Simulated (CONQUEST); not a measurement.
**SiS2 under changes of volume**

One of the cells (22.339 Å³/atom); the others are scaled copies at fixed shape and fractional positions:

```
S Si
1.0
     5.55923    0.00000    0.00000
     0.00000    5.55923    0.00000
     0.00000    0.00000    8.67396
S Si
8 4
Direct
  0.25000 0.28299 0.37500
  0.75000 0.78299 0.87500
  0.28299 0.75000 0.62500
  0.78299 0.25000 0.12500
  0.21701 0.75000 0.12500
  0.71701 0.25000 0.62500
  0.25000 0.21701 0.87500
  0.75000 0.71701 0.37500
  0.00000 0.00000 0.00000
  0.50000 0.50000 0.50000
  0.00000 0.50000 0.25000
  0.50000 0.00000 0.75000
```

The cell comes from a database or a generator and needn't be the stable form of this composition.

```yaml
Program: CONQUEST 1.3
Functional: PBEsol
Potentials_or_basis: PseudoDojo NC PBEsol, SZP, grid of 48 × 48 × 72 points
k_mesh: 4 × 4 × 3
Occupations: fermi-dirac, width 0.1 eV
Spin: no spin polarisation
```

```csv
volume (Å³/atom),energy over the lowest point (meV/atom),pressure (GPa),gap on the mesh (eV),largest force (eV/Å)
20.999,99.78,11.9,2.92,2.516
21.446,69.54,9.7,2.95,2.215
21.892,45.47,7.6,2.99,1.908
22.339,?,?,?,?
22.786,13.84,4.0,3.04,1.373
23.233,4.82,2.4,3.03,1.144
23.679,0.00,1.1,2.99,0.913
```

Problem. What does the run at 22.339 Å³/atom give?

Solution. Energy over the lowest point 27.19 meV/atom; pressure 5.7 GPa; gap on the mesh 3.02 eV; largest force 1.624 eV/Å.

Worked out: A Birch-Murnaghan fit of order 3 (a polynomial in V^(-2/3)) to the other rows has its minimum at 24.08 Å³/atom, just outside them, with B0 = V·E''(V) = 62 GPa and B' = 5.1 at fixed shape and positions, which overstates the stiffness. It gives 27.15 meV/atom at 22.339 Å³/atom, against the run's 27.19, and -dE/dV = 5.7 GPa, against 5.7. A parabola through the other rows of the gap, of slope 0.7 eV per unit of ln V there, gives 3.02 eV, against the run's 3.02.

Energies are extrapolated to zero smearing.

Caveats: the atomic basis is small; an odd mesh through Γ misses points on the zone boundary, where band edges often lie; the basis of atomic orbitals isn't converged, which shifts pressures, moduli and gaps; forces of over 1 eV/Å show positions far from the minimum, so gaps and moduli don't describe the material at rest (some runs).

Run times: 7 timed runs behind this (PBEsol equation of state) took 33 to 37 s of wall time each (median 34 s), on one thread of Intel Xeon Platinum 8259CL (Skylake/Cascade Lake). Launch command: `Conquest`. The hosts were shared with other jobs, which can slow a run.
